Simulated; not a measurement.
A plane-wave DFT run (scalar-relativistic PAW potentials unless the input names others): input and command.

```yaml
crystal:
  lattice:
    - [1.9036300238, 1.0990613067, 9.3541347981]
    - [-1.9036300238, 1.0990613067, 9.3541347981]
    - [0.0, -2.1981226134, 9.3541347981]
  atoms:
    - { symbol: Zn, position: [0.9999789175, 0.9999789175, 0.9999789175], spin: 2.0 }
    - { symbol: Zn, position: [0.2222813884, 0.2222813884, 0.2222813884] }
    - { symbol: Zn, position: [0.4445836769, 0.4445836769, 0.4445836769] }
    - { symbol: S, position: [0.0814802233, 0.0814802233, 0.0814802233] }
    - { symbol: S, position: [0.5260467701, 0.5260467701, 0.5260467701] }
    - { symbol: S, position: [0.303609794, 0.303609794, 0.303609794] }
basis:
  ecutwfc: 500
kpoints:
  mp_grid: { grid: [6, 6, 6] }
hamiltonian:
  xc: r2scan
scf:
  occupations: { method: gaussian, width: 0.05 }
  max_iter: 100
output:
  forces: true
  eigenvalues: true
  stress: true
```

```bash
dft run input.yaml --threads 1 --pin off --max-ram 2560MiB --backend cpu --events-out ev --progress --plain --runs-dir out
```

Task: Will this input run?

Result: The program refuses it, because of a moment without spin polarisation (crystal.atoms[0].spin: not typed → 2.0). Without that key it is accepted.

Abridged log:
```
Error: inconsistent input (magnetization.spin_polarized): false but per-atom `spin:`, `per_species`, `initial_magnetization`, `magnetic_field`, or `spin_locking` is set
```